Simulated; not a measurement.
**LaAl₂Ge₂ squeezed and stretched**

A database entry relaxed whole under r2SCAN (P-3m1):

```yaml
crystal:
  lattice:
    - [4.28378, 0.00000, 0.00000]
    - [-2.14189, 3.70986, 0.00000]
    - [0.00000, 0.00000, 7.07164]
  atoms:
    - { symbol: La, position: [0.00000, 0.00000, 0.00000] }
    - { symbol: Al, position: [0.33333, 0.66667, 0.63534] }
    - { symbol: Al, position: [0.66667, 0.33333, 0.36466] }
    - { symbol: Ge, position: [0.33333, 0.66667, 0.27286] }
    - { symbol: Ge, position: [0.66667, 0.33333, 0.72714] }
```

The cell was scaled uniformly, its shape held, and the atoms relaxed at each volume with plane-wave PAW DFT (r2SCAN, 500 eV, 9×9×5 Γ-centred mesh, fermi-dirac occupations of width 0.100 eV; no spin, no spin-orbit coupling). One row is withheld.

```tsv
volume (Å³/atom)	energy over the lowest (meV/atom)	pressure (GPa)
21.128	20.4	5.24
21.578	8.6	3.30
22.027	2.0	1.55
22.477	0.0	-0.01
22.926	?	?
23.376	8.0	-2.65
23.825	17.2	-3.77
```

Fit the pressures of the other rows to the third-order Birch-Murnaghan form.

With f = [(V₀/V)^(2/3) − 1]/2 and P = 3B₀f(1 + 2f)^(5/2)[1 + 3(B₀′ − 4)f/2], least squares gives V₀ = 22.47 Å³ an atom, B₀ = 73.8 GPa and B₀′ = 4.5; the rows miss the fit by less than 0.01 GPa. The slope of the energies differs from these pressures by less than 0.05 GPa.

What does the withheld row hold?

The fit gives -1.40 GPa at 22.926 Å³; the run gave -1.40 GPa and 2.2 meV an atom.

Caveats: the shape of the cell was held, so B₀ is an upper bound where the axes differ in stiffness; 0 K, fixed nuclei; the symmetry was kept, and this need not be the phase that is stable at 0 K; one mesh for all volumes; pressure is positive in compression.

Run times: 8 timed runs behind this (inputs of 5 atoms) took 36 to 49 s of wall time each (median 47 s), on 2 threads of Arm Neoverse V2. Launch command: `dft run input.yaml --threads 2 --pin off --max-ram 5632MiB --backend cpu --events-out ev --progress --plain --runs-dir out`. The hosts were shared with other jobs. The program was a development build.
